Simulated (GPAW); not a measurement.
Crystal: Ti3Nb.

```
Nb Ti
1.0
     4.13343    0.00000    0.00000
     0.00000    4.13343    0.00000
     0.00000    0.00000    4.13343
Nb Ti
1 3
Direct
  0.00000 0.00000 0.00000
  0.50000 0.50000 0.00000
  0.50000 0.00000 0.50000
  0.00000 0.50000 0.50000
```

The cell comes from a database or a generator and needn't be the stable form of this composition.

* Program: GPAW 26.7.0
* Task: relaxation of cell and atoms
* Functional: PBEsol
* Potentials or basis: PAW data sets generated in the run's folder for this functional
* Cutoff: 600 eV
* Basis: pw
* k mesh: 7 × 7 × 7
* Occupations: fermi-dirac, width 0.05 eV
* Spin: no spin polarisation

At the start: pressure -5.4 GPa; volume 17.66 Å³/atom.

Task: How do energy, volume and symmetry change on relaxing?

Result: Over 3 steps the energy falls by 10.8 meV/atom and the volume is 16.86 Å³/atom (-4.5 %); space group Pm-3m (No. 221, to 0.05 Å).

The path:
```csv
step,energy change (eV),largest force (eV/Å),pressure (GPa),volume (Å³)
1,0.0000,0.0000,-5.42,70.62
2,-0.0126,0.0000,-4.70,70.17
3,-0.0430,0.0000,0.18,67.43
```

Final structure:
```
Nb Ti
1.0
     4.07015    0.00000    0.00000
     0.00000    4.07015    0.00000
     0.00000    0.00000    4.07015
Nb Ti
1 3
Direct
  0.00000 0.00000 0.00000
  0.50000 0.50000 0.00000
  0.50000 0.00000 0.50000
  0.00000 0.50000 0.50000
```

Caveat: the real-space grid changes only in steps as the cell moves.

Run time: the PBEsol cell relaxation behind this (4 atoms in its input) took 2.2 min (wall time) on one thread of Arm Neoverse V1. The host was shared, so the time is rough.
